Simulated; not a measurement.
## Cu$_{3}$SbS$_{4}$: reading a single point

```yaml
crystal:
  lattice:
    - [-2.72710, 2.72710, 5.45421]
    - [2.72710, -2.72710, 5.45421]
    - [2.72710, 2.72710, -5.45421]
  atoms:
    - { symbol: Sb, position: [0.00000, 0.00000, 0.00000] }
    - { symbol: S, position: [0.37500, 0.37500, 0.50000] }
    - { symbol: S, position: [0.62500, 0.12500, 0.00000] }
    - { symbol: S, position: [0.87500, 0.87500, 0.50000] }
    - { symbol: S, position: [0.12500, 0.62500, 0.00000] }
    - { symbol: Cu, position: [0.75000, 0.25000, 0.50000] }
    - { symbol: Cu, position: [0.25000, 0.75000, 0.50000] }
    - { symbol: Cu, position: [0.50000, 0.50000, 0.00000] }
```

The numbers come from plane-wave PAW DFT: r2SCAN, no spin polarisation, 500 eV, 9×9×9 Γ-centred k points, fermi-dirac occupations (width 0.1 eV). Nothing was relaxed.

What do density and ELF say about some of the short contacts?

Sb–S at 2.36 Å: least valence density 0.67 e/Å³ and ELF 0.56 there. S–Cu at 2.36 Å: least valence density 0.44 e/Å³ and ELF 0.20 there. Both are smooth PAW fields, read partly inside the augmentation spheres.

What is the formation energy?

-0.28 eV an atom against the elements' usual phases (free molecules for gases, crystals otherwise, with no correction for O₂ or N₂), so it is bound against them; other compounds may still compete. Relaxing would lower it.

Is the cell too large or too small?

The pressure is -1.8 GPa (compression positive), so with the atoms held at these fractions the cell would first shrink; the forces are large, so a full relaxation may end otherwise.

How is the charge shared?

Bader charges in e: Cu +0.56, Sb +1.59, S -0.82. In the mean Sb gives up most and S takes most.

Metal or insulator?

Counting bands on this mesh leaves a gap of 0.18 eV, but it is narrow, so a finer mesh and a narrower smearing would have to settle it.

Which atom feels the largest force, and which way?

The largest is on S3 (and as large on other atoms): 1.09 eV/Å, components (0.57, -0.57, -0.74). It makes 173° with the line to a nearest neighbour, Sb1 at 2.36 Å, pointing away from it.

Origin: a database entry at a rescaled volume. Caveats: the gap is not wide against the smearing.

The run behind this (8 atoms in its input) took 4.7 min on one thread (processor not recorded). The program was a development build.
